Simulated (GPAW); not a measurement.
# AlP (F-43m) in GPAW: convergence with plane-wave cutoff (eV)

Aim: find how far plane-wave cutoff (eV) must go before the results for AlP settle, at LDA. This setting moves, with any that are tied to it; all else stays.

All numbers are computed with GPAW 26.7.0; they aren't measurements. Logs are shortened: lines on timing, memory, paths and dates and some standing lists are left out, and cuts for length are marked. The log counts tension as positive stress, the text compression.

### 1 Starting point

The structure is cubic, space group F-43m (No. 216). The conventional cell has a = 5.451 Å, b = 5.451 Å, c = 5.451 Å, α = 90.00°, β = 90.00°, γ = 90.00°. Around P (site symmetry -43m) lie 4 Al at 2.36 Å. Al (site symmetry -43m) has 4 P at 2.36 Å as nearest neighbours.

### 2 With plane-wave cutoff (eV) 200

File run.py:

```python
from ase import Atoms
from ase.dft.bandgap import bandgap
from ase.io import write
from ase.units import GPa
from gpaw import GPAW, PW

atoms = Atoms(['P', 'Al'],
              cell=[[0.0, 2.7255, 2.7255],
                    [2.7255, 0.0, 2.7255],
                    [2.7255, 2.7255, 0.0]],
              scaled_positions=[[0.75, 0.75, 0.75],
                                [0.0, 0.0, 0.0]],
              pbc=True)

calc = GPAW(mode=PW(200),
            xc='LDA',
            kpts={'size': (8, 8, 8), 'gamma': True},
            occupations={'name': 'fermi-dirac', 'width': 0.05},
            nbands=11,
            convergence={'density': 1e-05, 'energy': 1e-05},
            maxiter=100,
            txt='gpaw.txt')
atoms.calc = calc
energy = atoms.get_potential_energy()
forces = atoms.get_forces()
stress = atoms.get_stress()
calc.write('gs.gpw')
write('result.traj', atoms)
print(f'Energy: {energy:.6f} eV')
print('Forces (eV/A):')
print(forces.round(4))
print('Stress (GPa):', (stress / GPa).round(3))
print('Fermi level:', round(calc.get_fermi_level(), 4), 'eV')
print(f'Gap: {bandgap(calc)[0]:.4f} eV, direct: {bandgap(calc, direct=True)[0]:.4f} eV')
```

Potentials or basis: the program's PAW data sets (release 1.2.1) made for this functional, pw.

Command:

```console
$ OMP_NUM_THREADS=1 python run.py
```

Run time: 2.6 s. Hardware: 1 thread of Arm Neoverse V2, shared host; peak memory 0.12 GiB.

Results:

```yaml
Free_energy: -11.3723 eV
Pressure: -0.7 GPa
Band_gap_on_the_k_mesh: 1.44 eV, indirect (least direct gap 3.16 eV)
```

### 3 With plane-wave cutoff (eV) 250

run.py: that of step 2 with these lines changed.

```diff
@@ -14,3 +14,3 @@
 
-calc = GPAW(mode=PW(200),
+calc = GPAW(mode=PW(250),
             xc='LDA',
```

Potentials or basis: the program's PAW data sets (release 1.2.1) made for this functional, pw.

Command:

```console
$ OMP_NUM_THREADS=1 python run.py
```

It took 2.9 s on 1 thread of Arm Neoverse V2, shared host; peak memory 0.12 GiB.

What came out:

* Free energy: -11.3784 eV
* Pressure: -0.7 GPa
* Band gap on the k mesh: 1.44 eV, indirect (least direct gap 3.16 eV)

### 4 With plane-wave cutoff (eV) 300

run.py: that of step 3 with these lines changed.

```diff
@@ -14,3 +14,3 @@
 
-calc = GPAW(mode=PW(250),
+calc = GPAW(mode=PW(300),
             xc='LDA',
```

Command:

```console
$ OMP_NUM_THREADS=1 python run.py
```

Wall time 3 s (1 thread of Arm Neoverse V2, shared host); peak memory 0.12 GiB.

What came out:

- Free energy: -11.3836 eV
- Pressure: -0.7 GPa
- Band gap on the k mesh: 1.44 eV, indirect (least direct gap 3.16 eV)

### 5 With plane-wave cutoff (eV) 350

run.py: that of step 4 with these lines changed.

```diff
@@ -14,3 +14,3 @@
 
-calc = GPAW(mode=PW(300),
+calc = GPAW(mode=PW(350),
             xc='LDA',
```

Command:

```console
$ OMP_NUM_THREADS=1 python run.py
```

Run time: 4.4 s. Hardware: 1 thread of Arm Neoverse V2, shared host; peak memory 0.12 GiB.

Results:

```yaml
Free_energy: -11.3868 eV
Pressure: -0.7 GPa
Band_gap_on_the_k_mesh: 1.44 eV, indirect (least direct gap 3.16 eV)
```

### 6 With plane-wave cutoff (eV) 400

run.py: that of step 5 with these lines changed.

```diff
@@ -14,3 +14,3 @@
 
-calc = GPAW(mode=PW(350),
+calc = GPAW(mode=PW(400),
             xc='LDA',
```

Potentials or basis: the program's PAW data sets (release 1.2.1) made for this functional, pw.

Command:

```console
$ OMP_NUM_THREADS=1 python run.py
```

Wall time 4.6 s (1 thread of Arm Neoverse V2, shared host); peak memory 0.13 GiB.

What came out:

```
Free energy            : -11.3882 eV
Pressure               : -0.7 GPa
Band gap on the k mesh : 1.44 eV, indirect (least direct gap 3.16 eV)
```

### 7 With plane-wave cutoff (eV) 500

run.py: that of step 6 with these lines changed.

```diff
@@ -14,3 +14,3 @@
 
-calc = GPAW(mode=PW(400),
+calc = GPAW(mode=PW(500),
             xc='LDA',
```

Command:

```console
$ OMP_NUM_THREADS=1 python run.py
```

Run time: 4.3 s. Hardware: 1 thread of Arm Neoverse V2, shared host; peak memory 0.13 GiB.

It converged, with:

```yaml
Free_energy: -11.3889 eV
Pressure: -0.7 GPa
Band_gap_on_the_k_mesh: 1.44 eV, indirect (least direct gap 3.16 eV)
```

### 8 With plane-wave cutoff (eV) 600

run.py: that of step 7 with these lines changed.

```diff
@@ -14,3 +14,3 @@
 
-calc = GPAW(mode=PW(500),
+calc = GPAW(mode=PW(600),
             xc='LDA',
```

Command:

```console
$ OMP_NUM_THREADS=1 python run.py
```

Run time: 7.6 s. Hardware: 1 thread of Arm Neoverse V2, shared host; peak memory 0.14 GiB.

Results (log left out):

```
Free energy            : -11.3896 eV
Pressure               : -0.7 GPa
Band gap on the k mesh : 1.44 eV, indirect (least direct gap 3.16 eV)
```

### 9 With plane-wave cutoff (eV) 800

run.py: that of step 8 with these lines changed.

```diff
@@ -14,3 +14,3 @@
 
-calc = GPAW(mode=PW(600),
+calc = GPAW(mode=PW(800),
             xc='LDA',
```

Potentials or basis: the program's PAW data sets (release 1.2.1) made for this functional, pw.

Command:

```console
$ OMP_NUM_THREADS=1 python run.py
```

Wall time 11 s (1 thread of Arm Neoverse V2, shared host); peak memory 0.16 GiB.

Results (log left out):

| Item | Value |
| --- | --- |
| Free energy | -11.3910 eV |
| Pressure | -0.7 GPa |
| Band gap on the k mesh | 1.44 eV, indirect (least direct gap 3.15 eV) |

### 10 With plane-wave cutoff (eV) 1000

run.py: that of step 9 with these lines changed.

```diff
@@ -14,3 +14,3 @@
 
-calc = GPAW(mode=PW(800),
+calc = GPAW(mode=PW(1000),
             xc='LDA',
```

Potentials or basis: the program's PAW data sets (release 1.2.1) made for this functional, pw.

Command:

```console
$ OMP_NUM_THREADS=1 python run.py
```

gpaw.txt:

```text
__  _  _
 | _ |_)|_||  |
 |__||  | ||/\| - 26.7.0

Input parameters:
  mode=PW(ecut=1000.0),
  convergence={'density': 1e-05, 'energy': 1e-05},
  kpts=MonkhorstPack(size=(8, 8, 8), gamma=True),
  maxiter=100,
  nbands=11,
  occupations=Occupations(name='fermi-dirac', width=0.05),
  xc=XC(name='LDA')

Diagonalizing LCAO Hamiltonian
Converting LCAO to pw mode

                    P

       Al

Atoms  # Å, Bohr magnetons
|   | symbol |        x |        y |        z |    initial magnetic moments |
|---|--------|----------|----------|----------|-----------------------------|
| 0 |      P | 4.088250 | 4.088250 | 4.088250 | ( 0.0000,  0.0000,  0.0000) |
| 1 |     Al | 0.000000 | 0.000000 | 0.000000 | ( 0.0000,  0.0000,  0.0000) |

Unit cell  # Å
| periodic |        x |        y |        z |  lengths |    angles |
|----------|----------|----------|----------|----------|-----------|
|      yes | 0.000000 | 2.725500 | 2.725500 | 3.854439 | 60.000000 |
|      yes | 2.725500 | 0.000000 | 2.725500 | 3.854439 | 60.000000 |
|      yes | 2.725500 | 2.725500 | 0.000000 | 3.854439 | 60.000000 |

Number of symmetries: 24
Symmetry operations  # r_c * U_cc + t_c -> r_c
|    | kind |            matrix            |
|----|------|------------------------------|
|  0 |  E   |  1, 0, 0,  0, 1, 0,  0, 0, 1 |
|  1 |  σ   |  1, 0, 0,  0, 0, 1,  0, 1, 0 |
|  2 |  σ   |  1, 0,-1,  0, 1,-1,  0, 0,-1 |
|  3 |  C3  |  1, 0,-1,  0, 0,-1,  0, 1,-1 |
|  4 |  C3  |  1,-1, 0,  0,-1, 1,  0,-1, 0 |
|  5 |  σ   |  1,-1, 0,  0,-1, 0,  0,-1, 1 |
|  6 |  σ   |  0, 1, 0,  1, 0, 0,  0, 0, 1 |
|  7 |  C3  |  0, 1, 0,  0, 0, 1,  1, 0, 0 |
|  8 |  C2  |  0, 1,-1,  1, 0,-1,  0, 0,-1 |
|  9 |  S4  |  0, 1,-1,  0, 0,-1,  1, 0,-1 |
| 10 |  C3  |  0, 0, 1,  1, 0, 0,  0, 1, 0 |
| 11 |  σ   |  0, 0, 1,  0, 1, 0,  1, 0, 0 |
| 12 |  S4  |  0, 0,-1,  1, 0,-1,  0, 1,-1 |
| 13 |  C3  |  0, 0,-1,  0, 1,-1,  1, 0,-1 |
| 14 |  S4  |  0,-1, 1,  1,-1, 0,  0,-1, 0 |
| 15 |  C2  |  0,-1, 1,  0,-1, 0,  1,-1, 0 |
| 16 |  C3  |  0,-1, 0,  1,-1, 0,  0,-1, 1 |
| 17 |  S4  |  0,-1, 0,  0,-1, 1,  1,-1, 0 |
| 18 |  S4  | -1, 1, 0, -1, 0, 1, -1, 0, 0 |
| 19 |  C3  | -1, 1, 0, -1, 0, 0, -1, 0, 1 |
| 20 |  C3  | -1, 0, 1, -1, 1, 0, -1, 0, 0 |
| 21 |  S4  | -1, 0, 1, -1, 0, 0, -1, 1, 0 |
| 22 |  σ   | -1, 0, 0, -1, 1, 0, -1, 0, 1 |
| 23 |  C2  | -1, 0, 0, -1, 0, 1, -1, 1, 0 |

BZ-sampling:
  Number of BZ points: 512
  Number of IBZ points: 29

  Monkhorst-Pack size: [8, 8, 8]
  Monkhorst-Pack shift: [0.0625, 0.0625, 0.0625]

K-points  # in reciprocal-cell coordinates
|     |                                coordinates |     weight |
|-----|--------------------------------------------|------------|
|   0 | (  0.00000000,   0.00000000,   0.00000000) | 0.00195312 |
|   1 | (  0.12500000,   0.12500000,   0.00000000) | 0.01171875 |
|   2 | (  0.12500000,   0.12500000,   0.12500000) | 0.01562500 |
|   3 | (  0.25000000,   0.12500000,   0.12500000) | 0.02343750 |
|   4 | (  0.25000000,   0.25000000,   0.00000000) | 0.01171875 |
|   5 | (  0.25000000,   0.25000000,   0.12500000) | 0.04687500 |
|   6 | (  0.25000000,   0.25000000,   0.25000000) | 0.01562500 |
|   7 | (  0.37500000,   0.25000000,  -0.37500000) | 0.04687500 |
|   8 | (  0.37500000,   0.25000000,   0.12500000) | 0.04687500 |
|   9 | (  0.37500000,   0.25000000,   0.25000000) | 0.04687500 |
| ... |                                            |            |
|  28 | (  0.50000000,   0.50000000,   0.50000000) | 0.00781250 |

Plane wave coefficients: 2936
Cutoff: 1000.0 eV

Spin-components: 1 (collinear spins)
Bands:           11
Projectors:      10
Spin-degeneracy: 2
Datatype:        complex128

Parallelization:
  kpt:    1
  domain: 1
  band:   1

Density:
  Valence electrons: 8.0
  Components: 1
  Grid points: [30 30 30]
  Charge: 0.0  # |e|

Potential:
  Grid points: [30 30 30]

species:
  P:
    name:    Phosphorus
    Z:       15.0
    valence: 5
    core:    10
    charge:  0.0  # [|e|]
    compensation charges:
      type: gauss
      rc: 0.30  # [Å]
      lmax: 2
    cutoffs:
      filter: 1.69  # [Å]
      core: 1.81  # [Å]
    projectors
    | kind |    occ | energy [eV] | rcut [Å] |
    |------|--------|-------------|----------|
    |   3s |  2.000 |     -14.015 |    0.953 |
    |   3p |  3.000 |      -5.596 |    0.953 |
    |    s |        |      13.197 |    0.953 |
    |    p |        |      21.615 |    0.953 |
    |    d |        |       0.000 |    0.953 |

    Using partial waves for P as LCAO basis

  Al:
    name:    Aluminium
    Z:       13.0
    valence: 3
    core:    10
    charge:  0.0  # [|e|]
    compensation charges:
      type: gauss
      rc: 0.34  # [Å]
      lmax: 2
    cutoffs:
      filter: 1.91  # [Å]
      core: 2.36  # [Å]
    projectors
    | kind |    occ | energy [eV] | rcut [Å] |
    |------|--------|-------------|----------|
    |   3s |  2.000 |      -7.830 |    1.085 |
    |   3p |  1.000 |      -2.783 |    1.085 |
    |    s |        |      19.382 |    1.085 |
    |    p |        |      24.428 |    1.085 |
    |    d |        |       0.000 |    1.085 |

    Using partial waves for Al as LCAO basis

Reference energy: -15851.027115  # eV

eigensolver:
  PPCG
  Converge bands: occupied
  niter=2

density mixing:
  MSR1-Mixer
  Pratt-step length: 0.05
  Maximum mixing coefficient: 0.75
  Old densities: 10
  SVD Regularization: 0.005
  Good broyden scale: 1.0
  Trust region scale: 1.0
  Backstep threshold: 4.0
  History deletion threshold: 6.0
  Fourier metric: weight=20.0, sigma=0.015

occupation numbers:
  Fermi-Dirac:
    width: 0.0500  # eV

poisson solver:
  ecut: 8000.0  # eV

xc functional:
  name: None

convergence criteria:
- Maximum integral of absolute [dens]ity change: 1e-05 electrons / valence electron
- Maximum [total energy] change in last 3 cyles: 1e-05 eV / valence electron
- Maximum integral of absolute [eigenst]ate change: 4e-08 eV^2 / valence electron
maximum number of iterations: 100

SCF iterations
|iter     | |      energy | eigst |  dens |
|---------|-|-------------|-------|-------|
|iter:   1| |  -11.707039 | -0.18 |       |
|iter:   2| |  -11.652625 | -2.30 | -0.77 |
|iter:   3| |  -11.393450 | -1.77 | -0.81 |
|iter:   4| |  -11.391331 | -3.37 | -1.52 |
|iter:   5| |  -11.391305 | -4.49 | -2.11 |
|iter:   6| |  -11.391317c| -5.91 | -2.75 |
|iter:   7| |  -11.391318c| -7.46c| -3.70 |
|iter:   8| |  -11.391318c| -7.64c| -4.17 |
|iter:   9| |  -11.391318c| -8.82c| -5.44c|

Converged in 9 steps
Energy contributions relative to reference atoms: (reference = -15851.027115)

Energy contributions:
  Kinetic:          15.110730
  Coulomb:         -13.301664
  Zero:             -0.018334
  External:          0.000000
  Xc:              -13.182049
  Entropy:          -0.000000
  Spinorbit:         0.000000
  ----------------------------
  Free energy:     -11.391318
  Extrapolated:    -11.391318

dipole moment: (-6.465786, -6.465786, -6.465786)  # |e|*Ang

Fermi level: 4.848
Eigenvalues  # (at kpt = [0.000, 0.000, 0.000])
| band index |      eig [eV] | occ [0-2] |
|------------|---------------|-----------|
|          0 |        -7.424 |     2.000 |
|          1 |         4.120 |     2.000 |
|          2 |         4.120 |     2.000 |
|          3 |         4.120 |     2.000 |
|          4 |         7.275 |     0.000 |
|          5 |         8.600 |     0.000 |
|          6 |         8.600 |     0.000 |
|          7 |         8.600 |     0.000 |
|          8 |        12.912 |     0.000 |
|          9 |        12.912 |     0.000 |
|         10 |        14.158 |     0.000 |

Gap: 1.436 eV
Transition (v -> c):
  (s=0, k=0, n=3, [0.00, 0.00, 0.00]) -> (s=0, k=24, n=4, [0.50, 0.50, 0.00])
Direct/indirect transitions are different
Direct gap: 3.155 eV
Transition at: (s=0, k=0, n=3, [0.00, 0.00, 0.00])

Forces  # eV/Ang
|        x |        y |        z |
|----------|----------|----------|
| -0.00000 | -0.00000 | -0.00000 |  # P    0
| -0.00000 | -0.00000 |  0.00000 |  # Al   1

Stress tensor  # eV/Ang^3
|         x |         y |         z |
|-----------|-----------|-----------|
|  0.004163 | -0.000000 | -0.000000 |
| -0.000000 |  0.004163 |  0.000000 |
| -0.000000 |  0.000000 |  0.004163 |

# Writing to gs.gpw (mode='')
```

It took 14 s on 1 thread of Arm Neoverse V2, shared host; peak memory 0.18 GiB.

What came out:

```
Free energy            : -11.3913 eV
Pressure               : -0.7 GPa
Band gap on the k mesh : 1.44 eV, indirect (least direct gap 3.15 eV)
```

### 11 Result

| plane-wave cutoff (eV) | energy less the tightest run, at zero smearing (meV/atom) | pressure (GPa) | SCF cycles | CPU time (s) | peak memory (GiB) |
| --- | --- | --- | --- | --- | --- |
| 200 | 9.50 | -0.70 | 9 | 2.6 | 0.12 |
| 250 | 6.48 | -0.70 | 9 | 2.9 | 0.12 |
| 300 | 3.85 | -0.72 | 9 | 3 | 0.12 |
| 350 | 2.25 | -0.70 | 9 | 4.4 | 0.12 |
| 400 | 1.58 | -0.68 | 9 | 4.6 | 0.13 |
| 500 | 1.23 | -0.67 | 9 | 4.3 | 0.13 |
| 600 | 0.85 | -0.68 | 9 | 7.6 | 0.14 |
| 800 | 0.17 | -0.67 | 9 | 11 | 0.16 |
| 1000 | 0.00 | -0.67 | 9 | 14 | 0.18 |

Against the tightest run, the energy stays within 1 meV/atom from 600 on; the pressure stays within 0.1 GPa from 200 on. The tightest run that finished is the yardstick and may itself not be fully converged.
